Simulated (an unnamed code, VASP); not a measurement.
## HgSe: VASP and the unnamed code over several settings

```
CELL_PARAMETERS angstrom
0.00000 3.03900 3.03900
3.03900 0.00000 3.03900
3.03900 3.03900 0.00000
ATOMIC_POSITIONS crystal
Hg 0.00000 0.00000 0.00000
Se 0.75000 0.75000 0.75000
```

Single points on this cell with VASP 6.6.1 and the unnamed code. Each row is one pair of runs. Alike in all rows: spin: off; k mesh: 8 × 8 × 8.

```csv
level,smearing,"VASP's potentials, cutoff","unnamed code's potentials, cutoff","gap on the k mesh at the Fermi level (eV), VASP","gap on the k mesh at the Fermi level (eV), the unnamed code","pressure (GPa), VASP","pressure (GPa), the unnamed code"
PBE,"fermi-dirac, width 0.05 eV","VASP PAW PBE potentials, release 64 (Hg, Se), 520 eV","PseudoDojo standard (PBE files), 1170 eV",none,none,5.0,4.7
PBE,"fermi-dirac, width 0.05 eV","VASP PAW PBE potentials, release 64 (Hg, Se), 520 eV","unnamed-code PAW, 420 eV",none,none,5.0,4.7
PBE,"fermi-dirac, width 0.05 eV","VASP PAW PBE potentials, release 64 (Hg, Se), 520 eV","SPMS NC, 816 eV",none,none,5.0,4.6
LDA,"gaussian, width 0.05 eV","VASP PAW LDA potentials, release 64 (Hg, Se), 520 eV","unnamed-code PAW, 420 eV",none,none,0.1,-0.4
PBEsol,"gaussian, width 0.05 eV","VASP PAW PBE potentials, release 64 (Hg_sv_GW, Se_GW), 550 eV","unnamed-code PAW, 420 eV",none,none,1.4,1.5
PBE,"gaussian, width 0.028 eV","VASP PAW PBE potentials, release 64 (Hg, Se), 520 eV","unnamed-code PAW, 420 eV",none,none,5.0,4.7
PBE,"gaussian, width 0.012 eV","VASP PAW PBE potentials, release 64 (Hg, Se), 520 eV","unnamed-code PAW, 420 eV",none,none,5.0,4.7
PBE,"gaussian, width 0.024 eV","VASP PAW PBE potentials, release 64 (Hg, Se), 520 eV","unnamed-code PAW, 420 eV",none,none,5.0,4.7
```

Pressure (GPa): the two programs differ by at most 0.5.

A gap of «none» marks a metal or a gap that the smearing closes.

Caveats: the PAW data sets were made with another functional, which shifts forces and pressure a little (VASP); the PAW data sets come from PBE, with cores solved anew for the run's functional, which leaves a small shift of forces and pressure (unnamed code).

The runs don't all hold the same shells in valence.

Wall times: LDA single point in the unnamed code, 1.6 s on 2 threads; PBEsol single point in the unnamed code, 1.6 s on 2 threads; PBE single point in the unnamed code (6 runs), 2.2 to 13 s each on 1 to 2 threads. They ran on various Arm Neoverse and Intel Xeon processors. The times give a sense of scale, and aren't a controlled comparison. The hosts were shared with other jobs. The unnamed code was a development build.
